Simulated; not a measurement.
## FeSi$_{2}$

```
Fe Si
1.0
     2.68400    0.00000    0.00000
     0.00000    2.68400    0.00000
     0.00000    0.00000    5.12800
Fe Si
1 2
Direct
  0.00000 0.00000 0.00000
  0.50000 0.50000 0.27000
  0.50000 0.50000 0.73000
```

Atom numbers follow the list: Fe1, Si2, Si3.

The cell is COD entry 9016134, as deposited and not checked against the literature; nothing was relaxed. It differs from other determinations.

Methods: DFT, PBE, all-electron LAPW, scalar-relativistic; DFT, PBE, PAW with the program's default frozen-core files, scalar-relativistic.

For LAPW: a Γ-centred 14×14×7 k mesh, Fermi–Dirac smearing of 0.08 eV, basis error target 0.5 meV/atom, spin-polarised from start moments Fe1 3 μB (the moments died away, and the run ended non-magnetic). PAW takes a cutoff of 420 eV at this cell. The runs share mesh, smearing and spin set-up. Values come from LAPW unless marked.

| Quantity | Value |
| --- | --- |
| Band gap | none at this level of theory (metallic, semimetallic, or a small gap that the functional closes) |
| Volume per atom | 12.31 Å³ |

Task: Give the computed value. Largest force.

Result: 0.467 eV/Å on Si2.

Task: Give the computed value. Löwdin charges (with 0.34 e of the cell spilling out of the atomic basis, so their sizes and signs hang on that basis).

Result: Fe1 0.32, Si2 0.01 e.

Task: Stress xx, yy, zz (compression positive): what does the calculation give?

Result: 4.37, 4.37, 2.27 GPa.

Task: Give the computed value. Bader charges (from the PAW run).

Result: Fe1 -0.51, Si2 +0.25 e.

Task: Give the computed value. Pressure at this cell.

Result: 3.67 GPa.

Task: Predict this quantity. Density of states at the Fermi level (0.2 eV bin).

Result: 0.69 states/eV per cell.

Of two timed runs behind this (inputs of 3 atoms), the shorter took 83 s of wall time and the longer 3.7 min, on one thread (processor not recorded). The program was a development build.
